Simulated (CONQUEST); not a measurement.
## ZnS under changes of volume

One of the cells (19.727 Å³/atom); the others are scaled copies at fixed shape and fractional positions:

```
Zn S
1.0
     3.82121    0.00000    0.00000
     0.00000    3.82121    0.00000
     0.00000    0.00000    5.40400
Zn S
2 2
Direct
  0.00000 0.50000 0.25000
  0.50000 0.00000 0.75000
  0.00000 0.00000 0.00000
  0.50000 0.50000 0.50000
```

* Program: CONQUEST 1.3
* Functional: PBE
* Potentials or basis: PseudoDojo NC PBE, SZP, grid of 36 × 36 × 60 points
* k mesh: 7 × 7 × 5
* Occupations: fermi-dirac, width 0.05 eV
* Spin: no spin polarisation

| volume (Å³/atom) | energy over the lowest point (meV/atom) | pressure (GPa) | gap on the mesh (eV) |
| --- | --- | --- | --- |
| 18.543 | 76.43 | 10.5 | 2.88 |
| 18.938 | 52.88 | 8.6 | 2.74 |
| 19.332 | 33.94 | 6.8 | 2.61 |
| 19.727 | 19.29 | 5.1 | 2.48 |
| 20.121 | 9.11 | 3.2 | 2.36 |
| 20.516 | ? | ? | ? |
| 20.910 | 0.00 | 0.6 | 2.13 |

Problem. What does the run at 20.516 Å³/atom give?

Solution. Energy over the lowest point 2.95 meV/atom; pressure 1.9 GPa; gap on the mesh 2.24 eV.

Worked out: A Birch-Murnaghan fit of order 3 (a polynomial in V^(-2/3)) to the other rows has its minimum at 21.00 Å³/atom, just outside them, with B0 = V·E''(V) = 76 GPa (rough, since the energies scatter). It gives 2.65 meV/atom at 20.516 Å³/atom, against the run's 2.95, and -dE/dV = 1.8 GPa, against 1.9. A straight line through the other rows of the gap, of slope -6.24 eV per unit of ln V, gives 2.24 eV, against the run's 2.24.

Energies are extrapolated to zero smearing.

Caveats: the atomic basis is small; an odd mesh through Γ misses points on the zone boundary, where band edges often lie; the basis of atomic orbitals isn't converged, which shifts pressures, moduli and gaps; the run breaks the cell's symmetry a little (some runs).

Cost: 7 timed runs behind this (PBE equation of state) needed 14 to 17 s of wall time each (median 15 s), on one thread of Intel Xeon 6975P-C (Granite Rapids). Launch command: `Conquest`. The hosts were shared, so the times are rough.
